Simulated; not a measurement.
## ZrS2: the effect of functional

The system is ZrS2.

```
Zr S
1.0
     3.69138    0.00000    0.00000
    -1.84569    3.19683    0.00000
     0.00000    0.00000    6.04108
Zr S
1 2
Direct
  0.00000 0.00000 0.00000
  0.33333 0.66667 0.23791
  0.66667 0.33333 0.76209
```

The cell is a database's computed one.

Alike in all runs:

* Program: an electronic-structure code
* Task: band structure
* Potentials or basis: all-electron LAPW, scalar-relativistic
* Basis error allowed: 0.002 eV/atom
* k mesh: 8 × 8 × 5
* Occupations: fermi-dirac, width 0.05 eV
* Spin: no spin polarisation

| functional | cutoff | gap on the mesh (eV) | pressure (GPa) | largest force (eV/Å) |
| --- | --- | --- | --- | --- |
| PBEsol | 201 eV (chosen from the basis error) | 0.98 | -2.5 | 0.15 |
| LDA | 200 eV (chosen from the basis error) | ? | ? | ? |
| r2SCAN | 201 eV (chosen from the basis error) | 1.36 | 0.0 | 0.02 |

Problem. What does the run with functional LDA give?

Solution. gap on the mesh 0.94 eV; pressure -4.5 GPa; largest force 0.30 eV/Å.

Caveats: this functional lacks dispersion, which binds the layers, so the pressure and a relaxed spacing across them are unreliable (some runs).

Wall times with 3 atoms in the input: LDA band structure, 13 s; PBEsol band structure, 13 s; r2SCAN band structure, 14 s. They ran on 2 threads of Arm Neoverse V2. Each time covers all that its run computed. The hosts were shared with other jobs. The program was a development build.
